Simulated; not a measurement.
# MgTe (Fm-3m): convergence with k mesh

Aim: find how far k mesh must go before the results for MgTe settle, at PBEsol. This setting moves, with any that are tied to it; all else stays.

Everything below comes from runs of the program. Logs are shortened: lines on timing, memory, paths and dates and some standing lists are left out, and cuts for length are marked.

### 1 The crystal as given

Symmetry: Fm-3m, No. 225, cubic system. The conventional cell has a = 5.945 Å, b = 5.945 Å, c = 5.945 Å, α = 90.00°, β = 90.00°, γ = 90.00°. Around Te (site symmetry m-3m) lie 6 Mg at 2.97 Å. Around Mg (site symmetry m-3m) lie 6 Te at 2.97 Å.

The cell comes from a database or a generator and needn't be the stable form of this composition.

### 2 With k mesh 2 × 2 × 2

Input file input.yaml:

```yaml
crystal:
  lattice:
    - [0.0, 2.97239522, 2.97239522]
    - [2.97239522, 0.0, 2.97239522]
    - [2.97239522, 2.97239522, 0.0]
  atoms:
    - { symbol: Te, position: [0.5, 0.5, 0.5] }
    - { symbol: Mg, position: [0.0, 0.0, 0.0] }
kpoints:
  mp_grid: { grid: [2, 2, 2] }
scf:
  occupations: { method: fermi_dirac, width: 0.05 }
hamiltonian:
  xc: pbesol
  pseudopotentials: { kind: all_electron, lapw: { basis_error: 0.001 } }
output:
  forces: true
  stress: true
  eigenvalues: true
```

Potentials or basis: all-electron LAPW, scalar-relativistic.

The run is started by

```console
$ dft run input.yaml --threads 1 --pin off --max-ram 3072MiB --backend cpu --events-out ev --progress --plain --runs-dir out
```

Standard output:

```text
Warning: RAYON_NUM_THREADS=1 ignored (pool sized by the plan → 1); use --threads N
LAPW: plane waves up to 6.644 Å⁻¹, error target 1.0e-3 eV per atom; small_component_spin mean_spin; Mg in spheres of 1.360 Å, 10 of its electrons in bands, Dirac shells []; Te in spheres of 1.612 Å, 24 of its electrons in bands, Dirac shells [] (how accurate: hamiltonian.pseudopotentials.lapw.basis_error, Limitations)
Engine: dft, aarch64-unknown-linux-gnu
Pseudopotentials: kind: all_electron
Pseudopotential: Te, LAPW, valence charge 24, lapw/all_electron/scalar/gaussian/Te, Koelling and Harmon's equation, gaussian nucleus
Pseudopotential: Mg, LAPW, valence charge 10, lapw/all_electron/scalar/gaussian/Mg, Koelling and Harmon's equation, gaussian nucleus
Functional definition: PBEsol
  exchange = pbesol_x
  correlation = pbesol_c
Crystal: 2 atoms, lattice volume = 52.523 Å³
Basis set: ecut = 168.18847892152928 eV, 259 PW (Γ), exchange–correlation at level 2
Bands: 21, of which v1, the nominal top of the filled ones, is band 17 counted from 1 (16 counted from 0)
Symmetry: 48 space group operations
Space group: Fm-3m (ITA 225), of the structure as read, at distance tolerance 3.7e-5 Å
k-points: 3 of 8
Non-local potential: Te, projectors of the file, none
Non-local potential: Mg, projectors of the file, none
Initial density: superposition of atomic densities (chi_scale 0.1, normalization cell, long waves kept (reshape's long-wave potential 0.00 eV rms))
Initial wavefunctions: plane waves of lowest kinetic energy (no species holds an atomic orbital)
Functional: x = pbesol(κ = 0.804, μ = 0.12345679012345678), c = pbesol(β = 0.046)
iter 1 solved again at ethr=3.20e-3 eV; its pass at ethr=1.00e-1 eV (dr2=1.09e0 eV) is discarded
SCF iter   1: F=—  HF=-190245.873852 eV  |F-HF|=—  |Δ(HF+E_count)|=         —  Δρ=3.09e-2  dr2=1.09e0  ethr=3.20e-3  ⟨swp⟩=2.0  Hψ=417  notcnv=0
preconditioner: auto → none  [insulator: Δε(μ)=1.003 eV  Ē_g=9.488 eV  σ=0.050 eV  W_gap=1.00  n_scr=14 (ndim 8)  ℏωp=14.5 eV  f_vac=0.000  D(μ)=0.00/eV (n_scr^D=0)  ε∞_Penn≈3.3]
iter 2 solved again at ethr=1.10e-4 eV; its pass at ethr=3.20e-3 eV (dr2=3.73e-2 eV) is discarded
SCF iter   2: F=—  HF=-190245.436040 eV  |F-HF|=—  |Δ(HF+E_count)|=   4.38e-1  Δρ=6.96e-3  dr2=3.73e-2  ethr=1.10e-4  ⟨swp⟩=2.7  Hψ=326  notcnv=0
SCF iter   3: F=—  HF=-190245.427621 eV  |F-HF|=—  |Δ(HF+E_count)|=         —  Δρ=3.30e-3  dr2=9.18e-3  ethr=1.10e-4  ⟨swp⟩=2.0  Hψ=189  notcnv=0
the basis was enlarged: its passes take 25.2 KiB over the memory plan, 1 of 1 planned eigensolver slots
SCF iter   4: F=—  HF=-190245.428853 eV  |F-HF|=—  |Δ(HF+E_count)|=   1.23e-3  Δρ=8.41e-4  dr2=5.45e-4  ethr=2.70e-5  ⟨swp⟩=2.0  Hψ=182  notcnv=0
SCF iter   5: F=—  HF=-190245.428876 eV  |F-HF|=—  |Δ(HF+E_count)|=   2.26e-5  Δρ=7.14e-4  dr2=5.89e-4  ethr=1.60e-6  ⟨swp⟩=2.3  Hψ=182  notcnv=0
SCF iter   6: F=—  HF=-190245.428777 eV  |F-HF|=—  |Δ(HF+E_count)|=   9.85e-5  Δρ=2.29e-4  dr2=5.87e-5  ethr=1.60e-6  ⟨swp⟩=2.0  Hψ=181  notcnv=0
SCF iter   7: F=—  HF=-190245.428770 eV  |F-HF|=—  |Δ(HF+E_count)|=   7.21e-6  Δρ=3.90e-5  dr2=1.46e-6  ethr=1.73e-7  ⟨swp⟩=2.0  Hψ=181  notcnv=0
SCF iter   8: F=-190245.428770 eV  HF=-190245.428770 eV  |F-HF|=3.41e-9  |Δ(HF+E_count)|=   1.81e-7  Δρ=5.62e-6  dr2=2.21e-8  ethr=4.28e-9  ⟨swp⟩=2.0  Hψ=182  notcnv=0
SCF 1 converged in 8 iterations: F = -190245.428770 eV  dr2 = 2.21e-8
SCF converged after 8 iterations
Free energy (F): -190245.428770 eV
Harris-Foulkes:  -190245.428770 eV  (|F-HF|=3.41e-9)
Internal energy: -190245.398771 eV  (E = F + TS)
E sigma→0 (E₀):  -190245.413771 eV
Entropy (-TS):   -0.029999 eV (-14.999 meV/atom)
Fermi energy:    9.126209 eV
--- Per-component energies (eV) ---
  E_band       = -1453.313042
  E_kinetic    = 200606.813080
  E_xc         = -5149.023341
  E_electrostatic = -385703.188510  (all electrons and nuclei)
  E_smearing   = -0.029999  (= −TS)
  E_closure    = 0.000000  (closes the sum)
  E_atoms      = -190240.364189  (free atoms, spherical and without spin; not in F)
  Σ components = -190245.428770   (vs F -190245.428770, Δ=0.00e0)
  Basis errors (estimates in eV, not in F): energy 3.6e-4 per atom: plane waves 3.2e-4 (1.8e-4 summed), levels above the bands 1.4e-69, relativity 6.5e-9, radial functions 3.8e-5, core shells 2.8e-11; eigenvalues (radial functions only) 2.6e-6; not estimated: angular momenta, meshes, grids; target (lapw.basis_error) 1.0e-3; muffin-tin radii Mg 1.360 Å, Te 1.612 Å
--- Forces (eV/Å), atoms counted from 1 ---
  atom   1  Te     0.00000000     0.00000000     0.00000000
  atom   2  Mg    -0.00000000     0.00000000    -0.00000000
  max |Σ_I F_I| component: 2.10e-31 eV/Å
--- Stress (GPa, compression-positive) ---
        4.990147       0.000000      -0.000000
        0.000000       4.990147      -0.000000
       -0.000000      -0.000000       4.990147
  P = ⅓ Tr σ = 4.9901 GPa (49.901 kbar)
--- Band table (eV) ---
  k-point 0: bands = ["-148.7027", "-98.8089", "-98.8089", "-98.8089", "-67.2985", "-34.2412", "-34.2412", "-34.2412", "-26.2806", "-26.2806", "-26.2711", "-26.2711", "-26.2711", "-2.4023", "9.0343", "9.0343", "9.0343", "11.0428", "14.8395", "14.8395", "14.8395"]
  k-point 1: bands = ["-148.7027", "-98.8089", "-98.8089", "-98.8089", "-67.2985", "-34.2422", "-34.2414", "-34.2414", "-26.2803", "-26.2803", "-26.2703", "-26.2694", "-26.2694", "-1.2115", "4.0320", "8.5116", "8.5116", "11.9997", "13.2428", "13.2428", "14.8696"]
  k-point 2: bands = ["-148.7027", "-98.8089", "-98.8089", "-98.8089", "-67.2985", "-34.2420", "-34.2415", "-34.2415", "-26.2817", "-26.2793", "-26.2720", "-26.2680", "-26.2680", "-0.8569", "4.8198", "7.1484", "7.1484", "9.2181", "11.8879", "18.8938", "18.8938"]
```

Wall time 1.3 s (1 thread of Arm Neoverse V2, shared host); peak memory 0.21 GiB.

What came out:

| Property | Result |
| --- | --- |
| Free energy | -190245.4288 eV |
| Pressure | 5.0 GPa |

### 3 With k mesh 3 × 3 × 3

input.yaml: that of step 2 with these lines changed.

```diff
@@ -9,3 +9,3 @@
 kpoints:
-  mp_grid: { grid: [2, 2, 2] }
+  mp_grid: { grid: [3, 3, 3] }
 scf:
```

Potentials or basis: all-electron LAPW, scalar-relativistic.

The run is started by

```console
$ dft run input.yaml --threads 1 --pin off --max-ram 3072MiB --backend cpu --events-out ev --progress --plain --runs-dir out
```

It took 1.3 s on 1 thread of Arm Neoverse V2, shared host; peak memory 0.21 GiB.

Results:

| Property | Result |
| --- | --- |
| Free energy | -190246.8702 eV |
| Pressure | 0.6 GPa |
| Band gap on the k mesh | 1.35 eV, indirect (least direct gap 2.07 eV) |

### 4 With k mesh 4 × 4 × 4

input.yaml: that of step 3 with these lines changed.

```diff
@@ -9,3 +9,3 @@
 kpoints:
-  mp_grid: { grid: [3, 3, 3] }
+  mp_grid: { grid: [4, 4, 4] }
 scf:
```

The run is started by

```console
$ dft run input.yaml --threads 1 --pin off --max-ram 3072MiB --backend cpu --events-out ev --progress --plain --runs-dir out
```

Wall time 1.7 s (1 thread of Arm Neoverse V2, shared host); peak memory 0.21 GiB.

What came out:

```
Free energy            : -190247.1457 eV
Pressure               : -0.5 GPa
Band gap on the k mesh : 0.40 eV, indirect (least direct gap 2.10 eV)
```

### 5 With k mesh 5 × 5 × 5

input.yaml: that of step 4 with these lines changed.

```diff
@@ -9,3 +9,3 @@
 kpoints:
-  mp_grid: { grid: [4, 4, 4] }
+  mp_grid: { grid: [5, 5, 5] }
 scf:
```

The run is started by

```console
$ dft run input.yaml --threads 1 --pin off --max-ram 3072MiB --backend cpu --events-out ev --progress --plain --runs-dir out
```

It took 2 s on 1 thread of Arm Neoverse V2, shared host; peak memory 0.22 GiB.

What came out:

```yaml
Free_energy: -190247.2169 eV
Pressure: -0.8 GPa
Band_gap_on_the_k_mesh: 0.80 eV, indirect (least direct gap 2.11 eV)
```

### 6 With k mesh 6 × 6 × 6

input.yaml: that of step 5 with these lines changed.

```diff
@@ -9,3 +9,3 @@
 kpoints:
-  mp_grid: { grid: [5, 5, 5] }
+  mp_grid: { grid: [6, 6, 6] }
 scf:
```

Potentials or basis: all-electron LAPW, scalar-relativistic.

The run is started by

```console
$ dft run input.yaml --threads 1 --pin off --max-ram 3072MiB --backend cpu --events-out ev --progress --plain --runs-dir out
```

Wall time 2.7 s (1 thread of Arm Neoverse V2, shared host); peak memory 0.22 GiB.

Results:

| Quantity | Value |
| --- | --- |
| Free energy | -190247.2375 eV |
| Pressure | -0.9 GPa |
| Band gap on the k mesh | 0.44 eV, indirect (least direct gap 2.12 eV) |

### 7 With k mesh 8 × 8 × 8

input.yaml: that of step 6 with these lines changed.

```diff
@@ -9,3 +9,3 @@
 kpoints:
-  mp_grid: { grid: [6, 6, 6] }
+  mp_grid: { grid: [8, 8, 8] }
 scf:
```

The run is started by

```console
$ dft run input.yaml --threads 1 --pin off --max-ram 3072MiB --backend cpu --events-out ev --progress --plain --runs-dir out
```

It took 3.9 s on 1 thread of Arm Neoverse V2, shared host; peak memory 0.24 GiB.

Results:

- Free energy: -190247.2462 eV
- Pressure: -0.9 GPa
- Band gap on the k mesh: 0.44 eV, indirect (least direct gap 2.12 eV)

### 8 With k mesh 10 × 10 × 10

input.yaml: that of step 7 with these lines changed.

```diff
@@ -9,3 +9,3 @@
 kpoints:
-  mp_grid: { grid: [8, 8, 8] }
+  mp_grid: { grid: [10, 10, 10] }
 scf:
```

The run is started by

```console
$ dft run input.yaml --threads 1 --pin off --max-ram 3072MiB --backend cpu --events-out ev --progress --plain --runs-dir out
```

It took 6.3 s on 1 thread of Arm Neoverse V2, shared host; peak memory 0.27 GiB.

The run converged. Its results:

```yaml
Free_energy: -190247.2473 eV
Pressure: -1.0 GPa
Band_gap_on_the_k_mesh: 0.44 eV, indirect (least direct gap 2.12 eV)
```

### 9 With k mesh 12 × 12 × 12

input.yaml: that of step 8 with these lines changed.

```diff
@@ -9,3 +9,3 @@
 kpoints:
-  mp_grid: { grid: [10, 10, 10] }
+  mp_grid: { grid: [12, 12, 12] }
 scf:
```

Potentials or basis: all-electron LAPW, scalar-relativistic.

The run is started by

```console
$ dft run input.yaml --threads 1 --pin off --max-ram 3072MiB --backend cpu --events-out ev --progress --plain --runs-dir out
```

Run time: 8.6 s. Hardware: 1 thread of Arm Neoverse V2, shared host; peak memory 0.31 GiB.

The run converged. Its results:

* Free energy: -190247.2475 eV
* Pressure: -1.0 GPa
* Band gap on the k mesh: 0.44 eV, indirect (least direct gap 2.12 eV)

### 10 Result

```
      k mesh  energy less the tightest run, at zero smearing (meV/atom)  pressure (GPa)  gap on the mesh (eV)  SCF cycles  CPU time (s)  peak memory (GiB)
   2 × 2 × 2                                                     916.85            4.99                     -           8           1.3               0.21
   3 × 3 × 3                                                     188.65            0.63                 1.352           7           1.3               0.21
   4 × 4 × 4                                                      51.10           -0.48                 0.401           7           1.7               0.21
   5 × 5 × 5                                                      15.31           -0.80                 0.798           7             2               0.22
   6 × 6 × 6                                                       5.06           -0.90                 0.435           7           2.7               0.22
   8 × 8 × 8                                                       0.66           -0.95                 0.440           7           3.9               0.24
10 × 10 × 10                                                       0.09           -0.96                 0.441           7           6.3               0.27
12 × 12 × 12                                                       0.00           -0.96                 0.438           7           8.6               0.31
```

Against the tightest run, the energy stays within 1 meV/atom from 8 × 8 × 8 on; the pressure stays within 0.1 GPa from 6 × 6 × 6 on; the gap on the mesh stays within 0.01 eV from 6 × 6 × 6 on. Meshes of other sizes hit other points, so gaps and Fermi surfaces needn't settle smoothly. The tightest run that finished is the yardstick and may itself not be fully converged.

Caveats: spin-orbit coupling is left out, which moves the levels of the heavy elements.
